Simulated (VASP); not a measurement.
# TiO (P-62m) in VASP: notebook

One crystal, TiO, is run at these levels: RPBE, AM05+D4; tasks: single point, relaxation of cell and atoms.

Program: VASP 6.6.1. These are calculated values, not measurements. Logs are shortened: lines on timing, memory, paths and dates and some standing lists are left out, and cuts for length are marked.

## 1. The crystal as given

Symmetry: P-62m, No. 189, hexagonal system. Conventional cell: a = 4.989 Å, b = 4.989 Å, c = 2.873 Å, α = 90.00°, β = 90.00°, γ = 120.00°. Around Ti (site symmetry -62m) lie 3 O at 1.97 Å. Ti (site symmetry -6) has 6 O at 2.10 Å as nearest neighbours. O (site symmetry m2m) has 5 Ti at 1.97 to 2.10 Å as nearest neighbours.

The cell comes from a database or a generator and needn't be the stable form of this composition.

## 2. Single point, RPBE

run.py reads:

```python
from ase.calculators.vasp import Vasp
from ase.dft.bandgap import bandgap
from ase.io import read

atoms = read('TiO.xyz')
calc = Vasp(
    directory='calc',
    xc='rpbe',
    pp='PBE',
    setups='gw',
    prec='Accurate',
    encut=550,
    ediff=1e-06,
    ismear=0,
    sigma=0.1,
    lreal=False,
    lasph=True,
    nelm=60,
    algo='Normal',
    isif=2,
    lwave=False,
    lcharg=False,
    kpts=[6, 6, 9],
    gamma=True,
    nbands=36,
)
atoms.calc = calc

print('energy (eV):', atoms.get_potential_energy())
print('free energy (eV):', atoms.get_potential_energy(force_consistent=True))
print('forces (eV/A):')
print(atoms.get_forces())
print('stress (eV/A^3, Voigt):', atoms.get_stress())
print('Fermi level (eV):', calc.get_fermi_level())
gap, top, bottom = bandgap(calc)
print('band gap (eV):', gap, 'from (spin, k, band)', top, 'to', bottom)
```

TiO.xyz reads:

```xyz
6
Lattice="4.9890877720 0.0000000000 0.0000000000 -2.4945438860 4.3206767523 0.0000000000 0.0000000000 0.0000000000 2.8733134400" Properties=species:S:1:pos:R:3 pbc="T T T"
Ti     0.0000000000      0.0000000000      0.0000000000
Ti    -0.0000000002      2.8804511683      1.4366567200
Ti     2.4945438862      1.4402255840      1.4366567200
O     -0.9839497862      1.7042510219      0.0000000000
O      1.9678995725      0.0000000000      0.0000000000
O      1.5105940998      2.6164257304      0.0000000000
```

Potentials or basis: VASP PAW PBE potentials, release 64 (Ti_sv_GW, O_GW).

On the command line:

```console
python run.py
```

What it wrote:

```text
energy (eV): -57.6508299
free energy (eV): -57.65225204
forces (eV/A):
[[ 0.          0.         -0.        ]
 [ 0.          0.         -0.        ]
 [ 0.          0.         -0.        ]
 [ 0.002052   -0.00355416 -0.        ]
 [-0.004104    0.          0.        ]
 [ 0.002052    0.00355416 -0.        ]]
stress (eV/A^3, Voigt): [-0.04087893 -0.04087893 -0.03638992  0.         -0.         -0.        ]
Fermi level (eV): 10.78385199
band gap (eV): 0.0 from (spin, k, band) (None, None, None) to (None, None, None)
```

OUTCAR:

```text
ENCUT = 550.000000
   EDIFF = 1.00e-06
   GGA = RP
   PREC = Accurate
   ISIF = 2
   ISMEAR = 0
   NELM = 60
   LASPH = .TRUE.
   LREAL = .FALSE.

 ion  position               nearest neighbor table
   1  0.000  0.000  0.000-   4 1.97   6 1.97   5 1.97
   2  0.333  0.667  0.500-   5 2.10   5 2.10   4 2.10   4 2.10   6 2.10   6 2.10
   3  0.667  0.333  0.500-   4 2.10   4 2.10   5 2.10   5 2.10   6 2.10   6 2.10
   4  0.000  0.394  0.000-   1 1.97   3 2.10   3 2.10   2 2.10   2 2.10
   5  0.394  0.000  0.000-   1 1.97   2 2.10   2 2.10   3 2.10   3 2.10
   6  0.606  0.606  0.000-   1 1.97   3 2.10   3 2.10   2 2.10   2 2.10

  LATTYP: Found a hexagonal cell.
 ALAT       =     4.9890877720
 C/A-ratio  =     0.5759196012

  Lattice vectors:

 A1 = (   4.9890877720,   0.0000000000,   0.0000000000)
 A2 = (  -2.4945438860,   4.3206767523,   0.0000000000)
 A3 = (   0.0000000000,   0.0000000000,   2.8733134400)

Analysis of symmetry for initial positions (statically):
=====================================================================
 Subroutine PRICEL returns:
 Original cell was already a primitive cell.

 Routine SETGRP: Setting up the symmetry group for a
 hexagonal supercell.

 Subroutine GETGRP returns: Found 12 space group operations
 (whereof 12 operations were pure point group operations)
 out of a pool of 24 trial point group operations.

The static configuration has the point symmetry D_3h.

Analysis of symmetry for dynamics (positions and initial velocities):
=====================================================================
 Subroutine PRICEL returns:
 Original cell was already a primitive cell.

 Routine SETGRP: Setting up the symmetry group for a
 hexagonal supercell.

 Subroutine GETGRP returns: Found 12 space group operations
 (whereof 12 operations were pure point group operations)
 out of a pool of 24 trial point group operations.

The dynamic configuration has the point symmetry D_3h.

 Subroutine INISYM returns: Found 12 space group operations
 (whereof 12 operations are pure point group operations),
 and found     1 'primitive' translations

----------------------------------------------------------------------------------------

                                     Primitive cell

  volume of cell :      61.9378

  direct lattice vectors                    reciprocal lattice vectors
     4.989087772  0.000000000  0.000000000     0.200437444  0.115722612  0.000000000
    -2.494543886  4.320676752  0.000000000     0.000000000  0.231445224  0.000000000
     0.000000000  0.000000000  2.873313440     0.000000000  0.000000000  0.348030252

  length of vectors
     4.989087772  4.989087772  2.873313440     0.231445224  0.231445224  0.348030252

  position of ions in fractional coordinates (direct lattice)
     0.000000000  0.000000000  0.000000000
     0.333333333  0.666666667  0.500000000
     0.666666667  0.333333333  0.500000000
     0.000000000  0.394440760  0.000000000
     0.394440760  0.000000000  0.000000000
     0.605559240  0.605559240  0.000000000

  ion indices of the primitive-cell ions
   primitive index   ion index
                 1           1
                 2           2
                 3           3
                 4           4
[... 33 lines left out ...]
  0.333333 -0.000000  0.000000      6.000000
  0.500000  0.000000  0.000000      3.000000
  0.166667  0.166667  0.000000      6.000000
  0.333333  0.166667  0.000000     12.000000
[... 16 lines left out ...]
  0.166667  0.000000  0.333333     12.000000
  0.333333 -0.000000  0.333333     12.000000
 [... further k-points ...]
   k-points           NKPTS =     35   k-points in BZ     NKDIM =     35   number of bands    NBANDS=     36
   number of dos      NEDOS =    301   number of ions     NIONS =      6
   total plane-waves  NPLWV =  38400
   dimension x,y,z NGX =    40 NGY =   40 NGZ =   24
   dimension x,y,z NGXF=    80 NGYF=   80 NGZF=   48
   ions per type =               3   3
   NGX,Y,Z   is equivalent  to a cutoff of  13.33, 13.33, 13.89 a.u.
   NGXF,Y,Z  is equivalent  to a cutoff of  26.66, 26.66, 27.77 a.u.
 SYSTEM =  unknown system
   PREC   = accura    normal or accurate (medium, high low for compatibility)
   ISTART =      0    job   : 0-new  1-cont  2-samecut
   ICHARG =      2    charge: 1-file 2-atom 10-const
   ISPIN  =      1    spin polarized calculation?
   LNONCOLLINEAR =      F non collinear calculations
   LSORBIT =      F    spin-orbit coupling
   LASPH  =      T    aspherical Exc in radial PAW
   ENCUT  =  550.0 eV  40.42 Ry    6.36 a.u.   9.54  9.54  5.49*2*pi/ulx,y,z
   NELM   =     60;   NELMIN=  2; NELMDL= -5     # of ELM steps
   EDIFF  = 0.1E-05   stopping-criterion for ELM
   LREAL  =      F    real-space projection
   EDIFFG = 0.1E-04   stopping-criterion for IOM
   NSW    =      0    number of steps for IOM
   IBRION =     -1    ionic relax: 0-MD 1-quasi-New 2-CG
   NFREE  =      0    steps in history (QN), initial steepest desc. (CG)
   ISIF   =      2    stress and relaxation
   ISYM   =      2    0-nonsym 1-usesym 2-fastsym
   POTIM  = 0.5000    time-step for ionic-motion
   TEBEG  =    0.0;   TEEND  =   0.0 temperature during run
   PSTRESS=    0.0 pullay stress
   NELECT =      54.0000    total number of electrons
   NUPDOWN=      -1.0000    fix difference up-down
   EMIN   =  10.00;   EMAX   =-10.00  energy-range for DOS
   EFERMI =   0.00;   METHOD = LEGACY
   ISMEAR =     0;   SIGMA  =   0.10  broadening in eV -4-tet -1-fermi 0-gaus
   EFERMI_NEDOS =   21; number of points for ismear=-14 and -15
   IALGO  =     38    algorithm
   IMIX   =      4    mixing-type and parameters
     AMIX     =   0.40;   BMIX     =  1.00
     AMIX_MAG =   1.60;   BMIX_MAG =  1.00
  volume/ion in A,a.u.               =      10.32        69.66
  Fermi-wavevector in a.u.,A,eV,Ry     =   1.563942  2.955423 33.278709  2.445916
  Thomas-Fermi vector in A             =   2.666639
   LORBIT       =      0    0 simple, 1 ext, 2 COOP (PROOUT), +10 PAW based schemes
   GGA     = RP    functional components
   LHFCALC =     F    Hartree Fock is set to
   AEXX    =    0.0000 exact exchange contribution
   IVDW    =     0    specifies the selected vdW correction
   LEPSILON=     F    determine dielectric tensor
   LRPA    =     F    only Hartree local field effects (RPA)
 non-spin polarized calculation
 Gauss-broadening in eV      SIGMA  =   0.10
  energy-cutoff  :      550.00
  volume of cell :       61.94
 maximum number of plane-waves:      1847
 NGX is ok and might be reduce to    40
   NGX = 19   NGY = 19   NGZ = 11

 number of electron      54.0000005 magnetization

 Free energy of the ion-electron system (eV)
  ---------------------------------------------------
  ext. energy  EPLUGINS =         0.00000000
  ---------------------------------------------------
  free energy    TOTEN  =       -57.65225204 eV

  energy without entropy =      -57.64940776  energy(sigma->0) =      -57.65082990

 E-fermi :  10.7839     XC(G=0): -12.3233

 val. band max:       10.7395436480   @ k =   0.1667   0.0000   0.1111
 cond. band min:      10.8118367243   @ k =   0.1667   0.0000   0.0000
 fundamental gap:      0.0722930763
 Fermi energy:        10.7838519870

 k-point     1 :       0.0000    0.0000    0.0000
  band No.  band energies     occupation
      1     -47.6758      2.00000
      2     -47.5975      2.00000
      3     -47.1280      2.00000
      4     -24.0655      2.00000
      5     -24.0655      2.00000
      6     -23.7755      2.00000
[... 925 lines left out ...]
     35      12.7737      0.00000
     36      13.5592      0.00000

 [... further k-points ...]

------------------------ aborting loop because EDIFF is reached ----------------------------------------

  FORCE on cell =-STRESS in cart. coord.  units (eV):
  Direction    XX          YY          ZZ          XY          YZ          ZX
  --------------------------------------------------------------------------------------
  -------------------------------------------------------------------------------------
  Total        2.5319507      2.5319507      2.2539112      0.0000000      0.0000000      0.0000000
  in kB       65.4952647     65.4952647     58.3030738      0.0000000      0.0000000      0.0000000
  external PRESSURE =      63.0978677 kB  Pullay stress =       0.0000000 kB

 VOLUME and BASIS-vectors are now :
 -----------------------------------------------------------------------------
  energy-cutoff  :      550.00
  volume of cell :       61.94
      direct lattice vectors                 reciprocal lattice vectors
     4.989087772  0.000000000  0.000000000     0.200437444  0.115722612  0.000000000
    -2.494543886  4.320676752  0.000000000     0.000000000  0.231445224  0.000000000
     0.000000000  0.000000000  2.873313440     0.000000000  0.000000000  0.348030252

 POSITION                                       TOTAL-FORCE (eV/Angst)
 -----------------------------------------------------------------------------------
      0.00000      0.00000      0.00000         0.000000      0.000000     -0.000000
     -0.00000      2.88045      1.43666         0.000000      0.000000     -0.000000
      2.49454      1.44023      1.43666         0.000000      0.000000     -0.000000
     -0.98395      1.70425      0.00000         0.002052     -0.003554     -0.000000
      1.96790      0.00000      0.00000        -0.004104      0.000000      0.000000
      1.51059      2.61643      0.00000         0.002052      0.003554     -0.000000
 -----------------------------------------------------------------------------------
    total drift:                                0.000002      0.000003     -0.000001

  FREE ENERGIE OF THE ION-ELECTRON SYSTEM (eV)
  ---------------------------------------------------
  free  energy   TOTEN  =       -57.6522520398 eV

  energy  without entropy=      -57.6494077642  energy(sigma->0) =      -57.65082990
```

INCAR:

```text
ENCUT = 550.000000
SIGMA = 0.100000
EDIFF = 1.00e-06
ALGO = Normal
GGA = RP
PREC = Accurate
ISIF = 2
ISMEAR = 0
NBANDS = 36
NELM = 60
LASPH = .TRUE.
LCHARG = .FALSE.
LWAVE = .FALSE.
LREAL = .FALSE.
```

Run time: 76 s. Hardware: 1 thread of Intel Xeon 6975P-C (Granite Rapids), shared host; peak memory 0.23 GiB.

Results:

```
Free energy            : -57.6523 eV
Pressure               : 6.3 GPa
Largest force          : 0.004 eV/Å
Band gap on the k mesh : none (metal or under the smearing width)
```

Forces on the atoms (eV/Å):
```
Ti   0.000  0.000  0.000
Ti   0.000  0.000  0.000
Ti   0.000  0.000  0.000
O    0.002 -0.004  0.000
O   -0.004  0.000  0.000
O    0.002  0.004  0.000
```

Levels at points of the mesh, in eV from the Fermi level:
```csv
k point,band 23,band 24,band 25,band 26,band 27,band 28,band 29,band 30,band 31,band 32
"(0.00, 0.00, 0.00)",-5.86,-5.54,-3.45,-0.85,-0.82,-0.82,0.33,0.33,0.76,0.77
"(0.50, 0.00, 0.00)",-6.01,-5.26,-2.54,-2.06,-1.77,0.35,0.94,1.09,1.33,1.38
```

Caveat: the PAW data sets were made with another functional, which shifts forces and pressure a little; semilocal functionals often make such compounds metallic where correlation or magnetic order opens a gap, which also shifts bond lengths.

## 3. Relaxation of cell and atoms, AM05+D4

INCAR reads:

```
  ALGO = Normal
  EDIFF = 1E-7
  EDIFFG = -0.005
  ENCUT = 700
  GGA = AM
  IBRION = 2
  ISIF = 3
  ISMEAR = -5
  IVDW = 13
  LASPH = T
  LCHARG = F
  LREAL = F
  LWAVE = F
  NELM = 100
  NSW = 40
  PREC = Accurate
  SIGMA = 0.05
```

TiO.cif reads:

```cif
data_TiO
_cell_length_a 4.98908777
_cell_length_b 4.98908777
_cell_length_c 2.87331344
_cell_angle_alpha 90.00000000
_cell_angle_beta 90.00000000
_cell_angle_gamma 120.00000000
_space_group_name_H-M_alt 'P-62m'
_space_group_name_Hall 'P -6 -2'
_space_group_IT_number 189
loop_
_space_group_symop_operation_xyz
'x,y,z'
'-x+y,-x,-z'
'-y,x-y,z'
'x,y,-z'
'-x+y,-x,z'
'-y,x-y,-z'
'y,x,z'
'-x,-x+y,-z'
'x-y,-y,z'
'y,x,-z'
'-x,-x+y,z'
'x-y,-y,-z'
loop_
_atom_site_label
_atom_site_type_symbol
_atom_site_symmetry_multiplicity
_atom_site_Wyckoff_symbol
_atom_site_fract_x
_atom_site_fract_y
_atom_site_fract_z
_atom_site_occupancy
Ti1 Ti 1 a 0.0000000000 0.0000000000 0.0000000000 1
Ti2 Ti 2 d 0.3333333333 0.6666666667 0.5000000000 1
O1 O 3 f 0.0000000000 0.3944407600 0.0000000000 1
```

KPOINTS reads:

```
k-points
0
Gamma
  6 6 9
```

POSCAR reads:

```
Ti O 
 1.0000000000000000
     4.9890877700000003    0.0000000000000000    0.0000000000000000
    -2.4945438849999992    4.3206767505302555    0.0000000000000000
     0.0000000000000000    0.0000000000000000    2.8733134400000000
 Ti  O  
   3   3
Cartesian
  0.0000000000000000  0.0000000000000000  0.0000000000000000
 -0.0000000002494538  2.8804511671641926  1.4366567199999998
  2.4945438852494548  1.4402255833660624  1.4366567199999998
 -0.9839497858527523  1.7042510211934845  0.0000000000000000
  1.9678995717055052  0.0000000000000000  0.0000000000000000
  1.5105940991472480  2.6164257293367714  0.0000000000000000
```

Potentials or basis: VASP PAW PBE potentials, release 64 (Ti_sv, O).

On the command line:

```console
ase convert -i cif -o vasp TiO.cif POSCAR
cat potpaw_PBE.64/Ti_sv/POTCAR potpaw_PBE.64/O/POTCAR > POTCAR
mpirun -np 1 vasp_std > vasp.out
```

Run time: 8.5 min. Hardware: 1 thread of Intel Xeon 6975P-C (Granite Rapids), shared host; peak memory 0.3 GiB.

It converged, with:

* Free energy: -56.2733 eV
* Relaxed volume: 9.97 Å³/atom
* Relaxed cell: a = 4.940 Å, b = 4.940 Å, c = 2.832 Å, α = 90.00°, β = 90.00°, γ = 120.00°
* Space group after relaxing (to 0.05 Å): P-62m (No. 189)
* Energy gained by relaxing: 8.9 meV/atom
* Ionic steps: 8
* Pressure after relaxing: 0.0 GPa
* Largest force after relaxing: 0.005 eV/Å
* Band gap on the k mesh: none (metal or under the smearing width)
* Dispersion energy per atom: -0.142 eV

Forces on the atoms (eV/Å):
```
Ti   0.000  0.000  0.000
Ti   0.000  0.000  0.000
Ti   0.000  0.000  0.000
O   -0.002  0.004  0.000
O    0.005  0.000  0.000
O   -0.002 -0.004  0.000
```

Stress tensor (GPa, compression positive):
```
-0.07  0.00  0.00
 0.00 -0.07  0.00
 0.00  0.00  0.02
```

The path:
```csv
step,energy change (eV),largest force (eV/Å),pressure (GPa),volume (Å³)
1,0.0000,0.0233,-7.76,61.94
2,0.0191,0.2176,10.40,57.56
3,-0.0525,0.0849,-0.03,59.86
4,-0.0525,0.0872,0.13,59.82
5,-0.0534,0.0157,0.12,59.80
6,-0.0534,0.0099,0.12,59.80
7,-0.0534,0.0019,-0.13,59.86
8,-0.0534,0.0048,-0.04,59.84
```

Final structure:
```cif
data_structure
_symmetry_space_group_name_H-M 'P 1'
_symmetry_Int_Tables_number 1
_cell_length_a 4.9397
_cell_length_b 4.9397
_cell_length_c 2.8317
_cell_angle_alpha 90.000
_cell_angle_beta 90.000
_cell_angle_gamma 120.000
_cell_volume 59.84
loop_
_atom_site_label
_atom_site_type_symbol
_atom_site_fract_x
_atom_site_fract_y
_atom_site_fract_z
_atom_site_occupancy
Ti1 Ti 0.00000 0.00000 0.00000 1
Ti2 Ti 0.33333 0.66667 0.50000 1
Ti3 Ti 0.66667 0.33333 0.50000 1
O1 O 0.00000 0.39521 0.00000 1
O2 O 0.39521 0.00000 0.00000 1
O3 O 0.60479 0.60479 0.00000 1
```

Levels at points of the mesh, in eV from the Fermi level:
| k point | band 23 | band 24 | band 25 | band 26 | band 27 | band 28 | band 29 | band 30 | band 31 | band 32 |
| --- | --- | --- | --- | --- | --- | --- | --- | --- | --- | --- |
| (0.00, 0.00, 0.00) | -6.05 | -5.64 | -3.54 | -0.91 | -0.91 | -0.91 | 0.27 | 0.27 | 0.81 | 0.81 |
| (0.50, 0.00, 0.00) | -6.20 | -5.40 | -2.60 | -2.21 | -1.90 | 0.38 | 0.88 | 1.10 | 1.39 | 1.40 |

Caveat: the PAW data sets were made with another functional, which shifts forces and pressure a little; semilocal functionals often make such compounds metallic where correlation or magnetic order opens a gap, which also shifts bond lengths; pairwise dispersion overbinds metals, which lowers pressure and volume; tetrahedron occupations give inexact forces and stress in metals.
